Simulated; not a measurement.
# TaCuN2: the effect of functional

Crystal: TaCuN2.

```
Ta Cu N
1.0
     1.55748    0.89921    5.77365
    -1.55748    0.89921    5.77365
     0.00000   -1.79842    5.77365
Ta Cu N
1 1 2
Direct
  0.50000 0.50000 0.50000
  0.00000 0.00000 0.00000
  0.88100 0.88100 0.88100
  0.11900 0.11900 0.11900
```

The cell isn't the ideal one: volume scaled by 0.98.

Alike in all runs:

* Program: an electronic-structure code
* Task: single point
* Potentials or basis: all-electron LAPW, scalar-relativistic
* Cutoff: 421 eV (chosen from the basis error)
* Basis error allowed: 0.002 eV/atom
* k mesh: 10 × 10 × 10
* Occupations: fermi-dirac, width 0.05 eV
* Spin: no spin polarisation

Task: One run gave: gap on the mesh 1.32 eV; pressure 26.7 GPa; largest force 7.15 eV/Å. Which functional did it use?
A. LDA
B. PBEsol
C. r2SCAN

Result: C.

```tsv
functional	gap on the mesh (eV)	pressure (GPa)	largest force (eV/Å)
LDA	0.91	17.8	6.73
PBEsol	0.93	23.0	6.82
r2SCAN	1.32	26.7	7.15
```

Caveats: spin-orbit coupling is left out, which moves the levels of the heavy elements; forces of over 1 eV/Å show positions far from the minimum, so gaps and moduli don't describe the material at rest.

A k mesh can miss the band edges.

Wall times with 4 atoms in the input: LDA single point, 51 s; PBEsol single point, 52 s; r2SCAN single point, 58 s. They ran on 2 threads of Intel Xeon Platinum 8488C (Sapphire Rapids). The times give a sense of scale, and aren't a controlled comparison. The hosts were shared with other jobs. The program was a development build.
